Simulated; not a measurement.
**Compressing Sn2Ir: a fit and a missing row**

Sn2Ir, Fm-3m, a = 6.347 Å. The structure is a COD entry; whether it is the stable form wasn't checked. The program: PBEsol, PAW, 420 eV, Γ-centred 12×12×12 mesh on 3 atoms, Gaussian smearing 0.10 eV; no spin polarisation. Symmetry fixes shape and atoms, so the cell is only scaled; pressure is positive in compression.

```tsv
V (Å³/atom)	P (GPa)
18.755	22.73
19.394	15.31
20.033	9.14
20.673	?
21.312	-0.01
21.951	-3.45
22.591	-6.32
23.443	-9.41
```

Problem. Take V0 = 21.312 Å³/atom, count pressures from its P0 = -0.01 GPa, fit the third-order Birch–Murnaghan form to the other rows, and predict the missing pressure.

Solution. With the Eulerian strain f = ½[(V0/V)^(2/3) − 1] and y = (P − P0)/[3f(1 + 2f)^(5/2)], the form is the line y = B0 + 1.5 B0 (B0′ − 4) f. Rows (f, y): 0.04447, 137.8; 0.03244, 134.5; 0.02106, 130.6; -0.00975, 123.5; -0.01905, 121.7; -0.03078, 119.3. Means f = 0.006398, y = 127.90; Σ(Δf)² = 0.004633, ΣΔfΔy = 1.137; the slope is their ratio. y = 126.3 + 245.4 f GPa, so B0 = 126.3 GPa and B0′ = 4 + 2 × (245.4)/(3 × 126.3) = 5.30. At V = 20.673, f = 0.01025, y = 128.82 and P = 4.16 GPa. The run gave 4.11 GPa, so the fit is 0.05 GPa too high, within twice the rms miss on the fitted rows (0.05 GPa).

Spin–orbit coupling is left out, which can shift energies with elements as heavy as these.

Wall-clock times with 3 atoms in the input, where recorded: PBEsol single point (7 runs), 5.8 to 9.7 s each on one thread of Arm Neoverse V1; PBEsol cell relaxation, 57 s on one thread of Arm Neoverse N1. Each time covers all that its run computed. The hosts were shared with other jobs. The program was a development build.
